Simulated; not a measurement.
**TaAs₂: hydrostatic pressure series**

Computed with DFT PBE, scalar-relativistic, plane waves, PAW. Settings: 420 eV cutoff, 12×12×6 k-mesh, Gaussian smearing of 0.10 eV, no spin polarisation.

Starting point, cell and atoms relaxed:

```
Ta As
1.0
     4.71793   -1.70953    0.00592
     4.71793    1.70953    0.00592
    -3.89428    0.00000    6.80403
Ta As
2 4
Direct
  0.84300 0.84300 0.80451
  0.15700 0.15700 0.19549
  0.14044 0.14044 0.52755
  0.85956 0.85956 0.47245
  0.59455 0.59455 0.89266
  0.40545 0.40545 0.10734
```

Cell and atoms are relaxed at each pressure within the symmetry of the start, at zero temperature, so transitions that lower the symmetry aren't seen. The k-mesh given is that at zero pressure and may differ at others. a, b and c are the lengths of the cell vectors above.

Spin–orbit coupling is left out, which can shift energies with elements as heavy as these.

| P (GPa) | V (Å³/atom) | V/V0 | a (Å) | b (Å) | c (Å) |
| --- | --- | --- | --- | --- | --- |
| -2 | 18.59 | 1.016 | 5.042 | 5.042 | 7.878 |
| 0 | 18.31 | 1.000 | 5.018 | 5.018 | 7.840 |
| 2 | 18.03 | 0.985 | 4.997 | 4.997 | 7.801 |
| 5 | 17.68 | 0.966 | 4.969 | 4.969 | 7.751 |
| 10 | 17.14 | 0.936 | 4.927 | 4.927 | 7.674 |

What bulk modulus and pressure derivative fit these points?

A third-order Birch–Murnaghan fit gives B0 = 131 GPa and B0' = 4.3.

Run times: 5 of the runs behind this (inputs of 6 atoms) took 2 to 4.2 min of wall time each (median 3.5 min), on one thread of AMD EPYC 9R45 (Zen 5) or Intel Xeon Platinum 8375C (Ice Lake). Of these: PBE cell relaxation, 2 min. Launch command: `dft run input.yaml --threads 1 --pin off --max-ram 2560MiB --backend cpu --events-out ev --progress --plain --runs-dir out`. The hosts were shared with other jobs. The program was a development build.
